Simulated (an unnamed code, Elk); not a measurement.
## What DFT gives for Be₂C (Fm-3m)

The conventional cell has a = 4.311 Å, b = 4.311 Å, c = 4.311 Å, α = 90.00°, β = 90.00°, γ = 90.00°. Be (atom 1) has 4 C at 1.87 Å as nearest neighbours. C (atom 3) is surrounded by 8 Be at 1.87 Å.

The unnamed code runs use the cell relaxed by PAW under their functional, Elk runs the cell as listed.

Question: What are its gap and electron mass? (PBEsol, all-electron LAPW in the unnamed code, scalar-relativistic; a = 4.311 Å; k mesh 8×8×8, fixed occupations, basis error target 1 meV/atom)

Answer: Kohn-Sham band edges (the gap between refined extrema, the direct gap on the fine mesh): gap = 1.08 eV, least direct gap = 4.11 eV, electron conductivity mass = 0.296 mₑ, ε∞ without local fields (PAW) = 7.30.

Question: How far does TB-mBJ open the gap? (TB-mBJ, all-electron APW+lo in Elk 11.2.3 with local patches, scalar-relativistic; a = 4.330 Å; k mesh 14×14×14, Fermi-Dirac smearing of 0.027 eV, RKmax 7.5; semilocal: PBEsol on 14×14×14)

Answer: Kohn-Sham gaps on a k mesh: semilocal gap = 1.07 eV, TB-mBJ gap = 1.78 eV, c = 1.14.

Question: How stiff is it? (PBEsol, all-electron LAPW in the unnamed code, scalar-relativistic; a = 4.311 Å; k mesh 10×10×10, strains of ±0.008, fixed occupations, basis error target 1 meV/atom)

Answer: Elastic moduli (Hill averages, relaxed ions; θ_D from sound speeds over directions): B = 205 GPa, G = 237 GPa, C11 = 580 GPa, C44 = 211 GPa, ν = 0.083, θ_D = 1680 K.

Question: How does it vibrate? (PBEsol, all-electron LAPW in the unnamed code, scalar-relativistic; a = 4.311 Å; k mesh 8×8×8, fixed occupations, basis error target 1 meV/atom; q mesh 2×2×2)

Answer: Harmonic phonons by finite displacements (no LO-TO term; negative means unstable): highest mode = 963 cm⁻¹, lowest at L = 422 cm⁻¹, lowest at X = 411 cm⁻¹, lowest optical at Γ = 653 cm⁻¹, highest at Γ = 708 cm⁻¹.

Question: How does it screen a field? (PBEsol, PAW on the unnamed code's default frozen-core files (fitted under PBE), scalar-relativistic; a = 4.311 Å; k mesh 8×8×8, fixed occupations, cutoff 420 eV)

Answer: Dielectric response and Born charges by linear response (direction means): ε∞ = 6.98, largest |Z*| = 3.06 e, ε₀ = 14.4.

Question: How much do local fields and the kernel change ε∞?

Answer: From 7.30 (independent particles) to 6.98 (linear response), -4 %. The two sums use different k meshes, so a part of a few per cent can be the mesh's.

Limits of these numbers: semilocal gaps are low, and light masses and ε∞ follow the gap (band edges); TB-mBJ has no energy functional, levels alone carry meaning (TB-mBJ); frozen-core PAW files fitted under PBE, their cores solved anew for the functional of the run (field response); zone-boundary modes aren't tested (field response); field response not resolved by the mesh (field response); semilocal gaps are low, so ε∞ comes out large.

Timing, on 2 threads of various Arm Neoverse and Intel Xeon processors, for example: PBEsol band structure in the unnamed code (2 runs, 3 atoms), 5.5 to 9.9 s each; PBEsol elastic-constant run in the unnamed code (3 atoms), 30 s; PBEsol phonon run in the unnamed code (2 runs), 11 to 91 s each. The times give a sense of scale, and aren't a controlled comparison. The hosts were shared, and the unnamed code was a development build.
